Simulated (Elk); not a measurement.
## Deep levels in ZrC

```
Zr C
1.0
     3.39148    0.00000    0.00000
    -1.69574    2.93710    0.00000
     0.00000    0.00000    5.29005
Zr C
2 2
Direct
  0.33333 0.66667 0.25000
  0.66667 0.33333 0.75000
  0.00000 0.00000 0.00000
  0.00000 0.00000 0.50000
```

Atoms are numbered in the order listed.

The conventional cell has a = 3.391 Å, b = 3.391 Å, c = 5.290 Å, α = 90.00°, β = 90.00°, γ = 120.00°. Zr (atom 1) is surrounded by 6 C at 2.36 Å. Around C (atom 3) lie 6 Zr at 2.36 Å and 2 C at 2.65 Å.

The cell is the one relaxed in the Materials Project (mp-1014307), not relaxed further here; entries there can be hypothetical.

Method: Elk 11.2.3 with local patches, DFT, PBE, all-electron APW+lo, Dirac cores, scalar-relativistic bands.

Sampling and basis: a Γ-centred 10×10×6 k mesh, Fermi–Dirac smearing of 0.0816 eV, R·Kmax = 8 on the mean sphere radius, lmax = 10, no spin polarisation; no run of a second program bears this one out, and levels, gaps and moments can depend on Elk's basis and start.

Levels are Kohn–Sham eigenvalues in eV below the Fermi level. Cores are solved by the Dirac equation on point nuclei, without Breit or QED terms; the bands are scalar-relativistic. These are initial-state values: measured binding energies are usually larger (except deep s levels of the heaviest atoms), while splittings and shifts carry over better.

Zr1 (sphere radius 2.42 bohr, 37.60 e inside): 1s 17811.2, 2s 2462.2, 2p1/2 2253.3, 2p3/2 2167.4, 3s 398.37, 3p1/2 320.62, 3p3/2 306.95, 3d3/2 169.92, 3d5/2 167.43

(1) List the core levels of C3.

(2) What are the spin–orbit splittings of the core shells of Zr1?

Shifts from these values (positive: deeper below the Fermi level) under changes of the run:

```tsv
change	Zr1 1s (eV)	Zr1 3d5/2 (eV)	C3 1s (eV)
volume scaled by 0.94	-0.41	-0.38	-0.19
volume scaled by 0.98	-0.13	-0.12	-0.06
volume scaled by 1.01	+0.06	+0.06	+0.03
volume scaled by 1.04	+0.25	+0.23	+0.12
volume scaled by 0.96	-0.27	-0.25	-0.12
volume scaled by 0.99	-0.06	-0.06	-0.03
volume scaled by 1.02	+0.13	+0.12	+0.06
volume scaled by 1.06	+0.36	+0.34	+0.17
```

Results:

(1) 1s 265.37.

(2) 2p 85.9 eV, 3p 13.7 eV, 3d 2.5 eV.

Cost: 9 timed runs behind this (inputs of 4 atoms) needed 68 s to 2.4 min of wall time each (median 83 s), on one thread of Intel Xeon 6975P-C (Granite Rapids) or Intel Xeon Platinum 8488C (Sapphire Rapids). Launch command: `OMP_NUM_THREADS=1 elk`. The hosts were shared with other jobs, which can slow a run.
